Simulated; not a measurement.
# YbAsPd (P-62m): cell relaxations under several functionals from a Python script

The task is cell relaxations under several functionals, for YbAsPd (P-62m).

Program: the Python package of the program. The levels of theory stand in the script. These are calculated values, not measurements.

### 1 Starting point

It takes space group P-62m (No. 189, hexagonal). Conventional cell: a = 6.933 Å, b = 6.933 Å, c = 4.209 Å, α = 90.00°, β = 90.00°, γ = 120.00°. Around Yb (site symmetry m2m) lie 5 As at 2.92 to 2.96 Å and 6 Pd at 3.15 to 3.30 Å. Around As (site symmetry -6) lie 3 Pd at 2.69 Å and 6 Yb at 2.96 Å. As (site symmetry -62m) is surrounded by 6 Pd at 2.69 Å and 3 Yb at 2.92 Å. Pd (site symmetry m2m) has 4 As at 2.69 Å and 2 Pd at 2.90 Å in its first shell of neighbours.

The script reads ybaspd.extxyz:

```xyz
9
Lattice="6.93319165 0.0 0.0 -3.46659583 6.0043201 0.0 0.0 0.0 4.209249" Properties=species:S:1:pos:R:3 pbc="T T T"
Yb   -2.00634780    3.47509633    2.10462450
Yb    1.46024803    2.52922377    2.10462450
Yb    4.01269560    0.00000000    2.10462450
As    3.46659586    2.00144001    0.00000000
As   -0.00000003    4.00288009    0.00000000
As    0.00000000    0.00000000    2.10462450
Pd    1.67381113    0.00000000    0.00000000
Pd    2.62969026    4.55475714    0.00000000
Pd   -0.83690556    1.44956296    0.00000000
```

### 2 The script

run_lattice.py

```python
'''Relaxed cell of YbAsPd under several functionals.'''

from dataclasses import dataclass
import warnings

import dft as az
import numpy as np


@dataclass
class Settings:
    mesh: tuple[int, ...] = (4, 4, 6)
    smearing: str = 'fermi_dirac'


settings = Settings()

def edges_and_angles(cell):
    cell = np.asarray(cell)
    a, b, c = np.linalg.norm(cell, axis=1)
    cosines = cell[1] @ cell[2] / (b * c), cell[0] @ cell[2] / (a * c), cell[0] @ cell[1] / (a * b)
    return (a, b, c, *np.degrees(np.arccos(cosines)))

warnings.simplefilter('ignore', az.DeckWarning)

structure = az.Crystal.from_extxyz('ybaspd.extxyz')

setup = (
    structure.calculation()
    .kpoints(*settings.mesh, center='gamma')
    .occupations(settings.smearing)
    .relax(cell=True)
)

levels = [('lda', 'none'), ('pbesol', 'd3bj'), ('pbesol', 'none')]
print('level            a       b       c    alpha   beta  gamma  V/atom  steps')
for name, dispersion in levels:
    seen = []
    run = setup.functional(name, dispersion=dispersion).session().plan()
    res = run.execute(on_event=lambda e: seen.append(e) if e['event'] == 'relax_step' else None)
    cell = res.lattice.cell_ang
    label = name if dispersion == 'none' else f'{name}+{dispersion}'
    print('{:13s} {:7.4f} {:7.4f} {:7.4f} {:6.2f} {:6.2f} {:6.2f}'.format(label, *edges_and_angles(cell)), f'{abs(np.linalg.det(cell)) / len(res.lattice.sites):7.3f} {len(seen):5d}')
```

### 3 Running it

Command:

```bash
> python run_lattice.py
```

The log of the run:

```text
level            a       b       c    alpha   beta  gamma  V/atom  steps
lda            6.7864  6.7864  4.0161  90.00  90.00 120.00  17.798     6
pbesol+d3bj    6.7647  6.7647  3.9970  90.00  90.00 120.00  17.600     6
pbesol         6.8697  6.8697  4.0533  90.00  90.00 120.00  18.406     5
```

It took 3.1 min on 1 thread of AMD EPYC 9R45 (Zen 5), shared host; peak memory 0.72 GiB.

### 4 Run by run

From the records of these 3 runs:

| run | functional | dispersion | energy (eV/atom) | final volume (Å³/atom) | pressure (GPa) | SCF cycles in all | CPU time (s) |
| --- | --- | --- | --- | --- | --- | --- | --- |
| 1 | lda | none | -8394.1055 | 17.80 | 0.00 | 50 | 58 |
| 2 | pbesol | d3bj | -8467.0440 | 17.60 | 0.01 | 53 | 64 |
| 3 | pbesol | none | -8466.4880 | 18.41 | -0.03 | 47 | 60 |

Energies are free energies F = E - TS of the smeared occupations. Totals under unlike functionals or potentials can't be compared directly.

### 5 The relaxation of run 1, step by step

Relaxation path:

```csv
step,E - E(step 1) (eV/cell),largest force component (eV/Å),pressure (GPa),volume (Å³)
1,0.0000,0.1699,-8.57,175.23
2,-0.4181,0.1698,3.88,155.42
3,-0.4752,0.0221,-0.63,161.07
4,-0.4773,0.0063,-0.04,160.23
5,-0.4773,0.0041,0.00,160.18
6,-0.4742,0.0045,0.00,160.18
```

Step 1 is the start. Step 6 repeats the geometry before it on a plane-wave basis chosen anew for that cell, so its energy need not be comparable with the rows above.

|  | before | after | change |
| --- | --- | --- | --- |
| a (Å) | 6.933 | 6.786 | -2.1 % |
| b (Å) | 6.933 | 6.786 | -2.1 % |
| c (Å) | 4.209 | 4.016 | -4.6 % |
| volume (Å³/atom) | 19.47 | 17.80 | -8.6 % |
| shortest distance (Å) | 2.687 | 2.604 | -3.1 % |
| space group (0.01 Å) | P-62m | P-62m | same |

The run keeps the 12 symmetry operations of the start, so it could not have lowered the symmetry.

### 6 Path of the relaxation of run 3

The steps of the relaxation:

| step | E - E(step 1) (eV/cell) | largest force component (eV/Å) | pressure (GPa) | volume (Å³) |
| --- | --- | --- | --- | --- |
| 1 | 0.0000 | 0.1638 | -5.30 | 175.23 |
| 2 | -0.1337 | 0.1131 | 4.26 | 159.75 |
| 3 | -0.2082 | 0.0032 | -0.46 | 166.34 |
| 4 | -0.2094 | 0.0010 | -0.03 | 165.66 |
| 5 | -0.2071 | 0.0011 | -0.03 | 165.66 |

Step 1 is the start. Step 5 repeats the geometry before it on a plane-wave basis chosen anew for that cell, so its energy need not be comparable with the rows above.

|  | before | after | change |
| --- | --- | --- | --- |
| a (Å) | 6.933 | 6.870 | -0.9 % |
| b (Å) | 6.933 | 6.870 | -0.9 % |
| c (Å) | 4.209 | 4.053 | -3.7 % |
| volume (Å³/atom) | 19.47 | 18.41 | -5.5 % |
| shortest distance (Å) | 2.687 | 2.637 | -1.9 % |
| space group (0.01 Å) | P-62m | P-62m | same |

The run keeps the 12 symmetry operations of the start, so it could not have lowered the symmetry.

### 7 Results

```
      quantity                                          value
 runs compared                                              3
relaxed volume  17.60 (pbesol d3bj) to 18.41 Å³/atom (pbesol)
```

What this shows: From smallest to largest: PBEsol+D3BJ (17.60 Å³ an atom, -9.6 % against the start), LDA (17.80 Å³ an atom, -8.6 % against the start) and PBEsol (18.41 Å³ an atom, -5.5 % against the start). The spread is 4.6 % in volume. In run 1, the volume shrank by 8.6 % over 4 moves, and the space group stayed P-62m. In run 3, over 3 moves the cell shrank by 5.5 % in volume, and the space group stayed P-62m. Semilocal functionals put the nearly full 4f shell of Yb too close to the Fermi level. For a metal this k-point mesh is coarse: on a finer one energies can move by several to tens of meV an atom and pressures by half a GPa or more, differences at one mesh by less. This cell is a computed structure, which may not be the phase found in nature.
